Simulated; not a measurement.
A run of the program is set up as follows.

File input.yaml:

```yaml
crystal:
  lattice:
    - [2.988, 0.0, 0.0]
    - [0.0, 2.988, 0.0]
    - [0.0, 0.0, 2.988]
  atoms:
    - { symbol: Pd, position: [0.5, 0.5, 0.5] }
    - { symbol: Cu, position: [0.0, 0.0, 0.0] }
kpoints:
  mp_grid: { grid: [9, 9, 9] }
scf:
  occupations: { method: fermi_dirac, width: 0.05 }
hamiltonian:
  xc: pbesol
  pseudopotentials: { kind: all_electron, lapw: { basis_error: 0.001 } }
output:
  forces: true
  stress: true
relax:
  f_tol: 0.02
  max_steps: 60
  cell: { p_target: 10 }
```

Potentials or basis: all-electron LAPW, scalar-relativistic.

Run with:

```sh
$ dft run input.yaml --threads 1 --pin off --max-ram 3072MiB --backend cpu --events-out ev --progress --plain --runs-dir out
```

(1) Predict the relaxed cell.

(2) What does it give for the relaxed volume?

(3) Estimate the space group after relaxing (to 0.05 Å).

Answers

(1) a = 2.915 Å, b = 2.915 Å, c = 2.915 Å, α = 90.00°, β = 90.00°, γ = 90.00°.

(2) 12.39 Å³/atom.

(3) Pm-3m (No. 221).

The PBEsol cell relaxation behind this (2 atoms in its input) took 32 s of wall time on one thread of Arm Neoverse V2, with a peak memory of 0.35 GiB. The host was shared, and the program was a development build.
